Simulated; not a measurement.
Starting structure of a cell relaxation (symmetry kept):

```
Mo N
1.0
    -2.10000    2.10000    4.00000
     2.10000   -2.10000    4.00000
     2.10000    2.10000   -4.00000
Mo N
4 2
Direct
  0.25800 0.25800 0.00000
  0.00800 0.50800 0.50000
  0.49200 0.99200 0.50000
  0.74200 0.74200 0.00000
  0.00000 0.00000 0.00000
  0.75000 0.25000 0.50000
```

Computed with DFT r2SCAN, scalar-relativistic, plane waves, PAW.

Cutoff 500 eV; k points 12×12×12 on the computed 6-atom cell (Γ-centred); Gaussian smearing, width 0.10 eV; no spin polarisation.

**Question.** What does it relax to?

**Answer.** The volume rises by 0.20 Å³/atom to 11.96 Å³/atom, and the energy falls by 12.8 meV/atom. Final structure:
```cif
data_structure
_symmetry_space_group_name_H-M 'I4_1/amd:1'
_symmetry_Int_Tables_number 141
_cell_length_a 4.2542
_cell_length_b 4.2542
_cell_length_c 7.9292
_cell_angle_alpha 90.000
_cell_angle_beta 90.000
_cell_angle_gamma 90.000
_cell_volume 143.50
loop_
_atom_site_label
_atom_site_type_symbol
_atom_site_symmetry_multiplicity
_atom_site_Wyckoff_symbol
_atom_site_fract_x
_atom_site_fract_y
_atom_site_fract_z
_atom_site_occupancy
Mo1 Mo 8 e 0.00000 0.00000 0.26343 1
N1 N 4 a 0.00000 0.00000 0.00000 1
```

Course of the relaxation (steps run on the plane waves of an earlier cell, and the basis is chosen afresh near the end, so energy and pressure can step there; trial steps that raised the energy were taken back; energies are free energies):

| step | E − E_final (meV/atom) | largest force component (eV/Å) | P (GPa) | V (Å³/atom) |
| --- | --- | --- | --- | --- |
| 1 | 12.8 | 0.542 | 7.67 | 11.76 |
| 2 | 1.6 | 0.168 | -1.41 | 12.04 |
| 3 | 2.0 | 0.211 | 2.09 | 11.86 |
| 4 | 0.1 | 0.009 | -0.05 | 11.96 |
| 5 | 0.1 | 0.005 | -0.04 | 11.96 |
| 6 | 0.1 | 0.000 | 0.00 | 11.96 |
| 7 | 0.0 | 0.000 | 0.00 | 11.96 |

Cost: 1 run of about 4.5 core-minutes, on Intel Xeon Platinum 8488C (Sapphire Rapids) (shared hosts).